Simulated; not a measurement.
**W under changes of volume**

One of the cells (15.848 Å³/atom); the others are scaled copies at fixed shape and fractional positions:

```
CELL_PARAMETERS angstrom
-1.58234 1.58234 1.58234
1.58234 -1.58234 1.58234
1.58234 1.58234 -1.58234
ATOMIC_POSITIONS crystal
W 0.00000 0.00000 0.00000
```

* Program: an electronic-structure code
* Functional: r2SCAN
* Potentials or basis: all-electron LAPW, scalar-relativistic
* Cutoff: 286 eV (chosen from the basis error)
* Basis error allowed: 0.001 eV/atom
* k mesh: 12 × 12 × 12
* Occupations: fermi-dirac, width 0.05 eV
* Spin: no spin polarisation

| volume (Å³/atom) | energy over the lowest point (meV/atom) | pressure (GPa) |
| --- | --- | --- |
| 14.897 | ? | ? |
| 15.214 | 34.02 | 15.8 |
| 15.531 | 10.00 | 8.4 |
| 15.848 | 0.00 | 1.6 |
| 16.165 | 2.90 | -4.6 |
| 16.482 | 17.56 | -10.2 |
| 16.798 | 42.87 | -15.3 |

What does the run at 14.897 Å³/atom give?

Energy over the lowest point 73.24 meV/atom; pressure 23.9 GPa.

Worked out: A Birch-Murnaghan fit of order 3 (a polynomial in V^(-2/3)) to the other rows has its minimum at 15.93 Å³/atom with B0 = V·E''(V) = 319 GPa and B' = 3.5. It gives 73.45 meV/atom at 14.897 Å³/atom, against the run's 73.24, and -dE/dV = 24.1 GPa, against 23.9.

Energies are extrapolated to zero smearing.

The runs don't all hold the same shells in valence.

Cost: 7 timed runs behind this (r2SCAN single point) took 11 to 13 s of wall time each (median 12 s), on one thread of Arm Neoverse V1. Launch command: `dft run input.yaml --threads 1 --pin off --max-ram 3072MiB --backend cpu --events-out ev --progress --plain --runs-dir out`. The hosts were shared, and the program was a development build.
